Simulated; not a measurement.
Cell and atoms are relaxed with the symmetry kept. Start:

```yaml
crystal:
  lattice:
    - [4.31140, 0.00000, 0.00000]
    - [-2.15570, 3.73378, 0.00000]
    - [0.00000, 0.00000, 7.08879]
  atoms:
    - { symbol: In, position: [0.66667, 0.33333, 0.50059] }
    - { symbol: In, position: [0.33333, 0.66667, 0.00059] }
    - { symbol: As, position: [0.66667, 0.33333, 0.87491] }
    - { symbol: As, position: [0.33333, 0.66667, 0.37491] }
```

Level of theory: DFT r2SCAN, scalar-relativistic, plane waves, PAW.

Settings: cutoff 500 eV, Γ-centred mesh 12×12×6 on the computed 4-atom cell, Gaussian smearing of 0.01 eV; no spin polarisation.

What does it relax to?

The volume falls by 0.05 Å³/atom to 28.48 Å³/atom, and the energy changes by under 0.1 meV/atom. Final structure:
```cif
data_structure
_symmetry_space_group_name_H-M 'P6_3mc'
_symmetry_Int_Tables_number 186
_cell_length_a 4.3099
_cell_length_b 4.3099
_cell_length_c 7.0819
_cell_angle_alpha 90.000
_cell_angle_beta 90.000
_cell_angle_gamma 120.000
_cell_volume 113.92
loop_
_atom_site_label
_atom_site_type_symbol
_atom_site_symmetry_multiplicity
_atom_site_Wyckoff_symbol
_atom_site_fract_x
_atom_site_fract_y
_atom_site_fract_z
_atom_site_occupancy
In1 In 2 b 0.66667 0.33333 0.50053 1
As1 As 2 b 0.66667 0.33333 0.87497 1
```

Course of the relaxation (steps run on the plane waves of an earlier cell, and the basis is chosen afresh near the end, so energy and pressure can step there; trial steps that raised the energy were taken back; energies are free energies):

| step | largest force component (eV/Å) | P (GPa) | V (Å³/atom) |
| --- | --- | --- | --- |
| 1 | 0.000 | -0.06 | 28.53 |
| 2 | 0.001 | 0.04 | 28.48 |
| 3 | 0.001 | 0.04 | 28.48 |

Cost: 1 run of about 2.8 core-minutes, on Intel Xeon Platinum 8375C (Ice Lake) (shared hosts).